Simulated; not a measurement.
# BaSc₂O₄: gradients before and after relaxing the atoms

Start: a measured structure from the Crystallography Open Database (COD), taken as it stands.

```cif
data_BaSc2O4
_symmetry_space_group_name_H-M 'C2/c'
_symmetry_Int_Tables_number 15
_cell_length_a 9.8400
_cell_length_b 5.8100
_cell_length_c 20.6500
_cell_angle_alpha 90.000
_cell_angle_beta 90.000
_cell_angle_gamma 90.000
loop_
_atom_site_label
_atom_site_type_symbol
_atom_site_symmetry_multiplicity
_atom_site_Wyckoff_symbol
_atom_site_fract_x
_atom_site_fract_y
_atom_site_fract_z
Ba1 Ba 4 e 0.5000 0.6090 0.2500
Ba3 Ba 8 f 0.3344 0.1090 0.1385
Sc7 Sc 8 f 0.6662 0.1080 0.1969
Sc11 Sc 8 f 0.6640 0.1190 0.0530
Sc15 Sc 8 f 0.5028 0.6170 0.0697
O19 O 4 e 0.5000 0.0700 0.2500
O21 O 8 f 0.7640 0.8730 0.2480
O25 O 8 f 0.5650 0.3390 0.1230
O29 O 8 f 0.6030 0.8560 0.1210
O33 O 8 f 0.8360 0.1530 0.1210
O37 O 8 f 0.1530 0.9430 0.0025
O41 O 4 b 0.5000 0.0000 0.0000
```

One atom of each set is listed; the run and its k-mesh use a cell of 42 atoms with edges of 5.71, 5.71, 20.65 Å.

Computed with an electronic-structure code: DFT, PBE, plane waves and PAW, scalar-relativistic, 420 eV cutoff, Γ-centred 5×5×2 k-points, Fermi–Dirac smearing 0.02 eV.

The largest force at the start is 1.6 eV/Å. Relaxing the ions at fixed cell moves them by 0.090 Å at most (atom 34, O) and 0.043 Å rms.

```json
{"site": "Ba1", "moved (Å)": "0.022", "first shell before": "12 O at 2.68–3.19 Å", "first shell after": "12 O at 2.69–3.24 Å", "V_zz before (10²¹ V/m²)": "11.99", "η before": "0.07"}
{"site": "Ba3", "moved (Å)": "0.023", "first shell before": "11 O at 2.65–3.46 Å; also 10 Sc at 3.40–3.84 Å, 1 O at 3.91 Å", "first shell after": "11 O at 2.66–3.44 Å; also 10 Sc at 3.45–3.84 Å, 1 O at 3.88 Å", "V_zz before (10²¹ V/m²)": "11.58", "η before": "0.07"}
{"site": "Sc7", "moved (Å)": "0.054", "first shell before": "6 O at 1.98–2.31 Å", "first shell after": "6 O at 2.02–2.23 Å", "V_zz before (10²¹ V/m²)": "-1.21", "η before": "0.38"}
{"site": "Sc11", "moved (Å)": "0.024", "first shell before": "6 O at 2.07–2.21 Å", "first shell after": "6 O at 2.07–2.22 Å", "V_zz before (10²¹ V/m²)": "3.16", "η before": "0.42"}
{"site": "Sc15", "moved (Å)": "0.016", "first shell before": "5 O at 1.96–2.27 Å", "first shell after": "5 O at 2.02–2.26 Å", "V_zz before (10²¹ V/m²)": "3.96", "η before": "0.07"}
{"site": "O19", "moved (Å)": "0.032", "first shell before": "2 Sc at 1.98 Å, angle 167°", "first shell after": "2 Sc at 2.02 Å, angle 167°", "V_zz before (10²¹ V/m²)": "-1.68", "η before": "0.23"}
{"site": "O21", "moved (Å)": "0.019", "first shell before": "2 Sc at 1.98–2.03 Å, angle 171°", "first shell after": "2 Sc at 2.02 Å, angle 171°", "V_zz before (10²¹ V/m²)": "-1.45", "η before": "0.23"}
{"site": "O33", "moved (Å)": "0.090", "first shell before": "3 Sc at 1.96–2.31 Å; also 1 Ba at 2.67 Å", "first shell after": "3 Sc at 2.04–2.22 Å; also 1 Ba at 2.68 Å", "V_zz before (10²¹ V/m²)": "0.84", "η before": "0.72"}
{"site": "O37", "moved (Å)": "0.032", "first shell before": "4 Sc at 2.15–2.27 Å", "first shell after": "4 Sc at 2.15–2.26 Å", "V_zz before (10²¹ V/m²)": "-1.67", "η before": "0.54"}
{"site": "O41", "moved (Å)": "0.000", "first shell before": "2 Sc at 2.07 Å, angle 180°", "first shell after": "2 Sc at 2.07 Å, angle 180°", "V_zz before (10²¹ V/m²)": "-2.37", "η before": "0.47"}
```

(1) What are V_zz and η after the relaxation?

Answers

(1) 

```
site  V_zz after  η after  change of V_zz
 Ba1       14.23     0.04           +2.24
 Ba3       11.14     0.07           -0.44
 Sc7       -1.93     0.04           -0.72
Sc11        2.78     0.19           -0.38
Sc15        3.42     0.44           -0.54
 O19       -1.84     0.49           -0.16
 O21       -1.49     0.50           -0.04
 O33        0.83     0.68           -0.01
 O37       -1.49     0.83           +0.18
 O41       -2.31     0.35           +0.06
```

The largest change of V_zz is on Ba1, from 11.99 to 14.23. In per cent, |V_zz| changes by -4 to +19 on Ba, -14 to +60 on Sc, -11 to +9 on O (all sites that start above 0.5). Where |V_zz| stays above 0.1, η moves most on Sc15, from 0.07 to 0.44. The table leaves out 2 of the 12 sites, with |V_zz| up to 1.37; their tensors move by 0.26 at most along any direction. The statements above cover all sites.

Without spin–orbit coupling (the program notes it for Ba) the gradients can shift by some per cent, and by up to a factor of two, as the program warns.

Time and hardware: of two timed runs behind this (inputs of 42 atoms), the shorter needed 88 s of wall time and the longer 7.5 min, on 4 threads of Arm Neoverse V1. Launch command: `dft run input.yaml --threads 4 --pin off --max-ram 8192MiB --backend cpu --events-out ev --progress --plain --runs-dir out`. The hosts were shared, so the times are rough. The program was a development build.
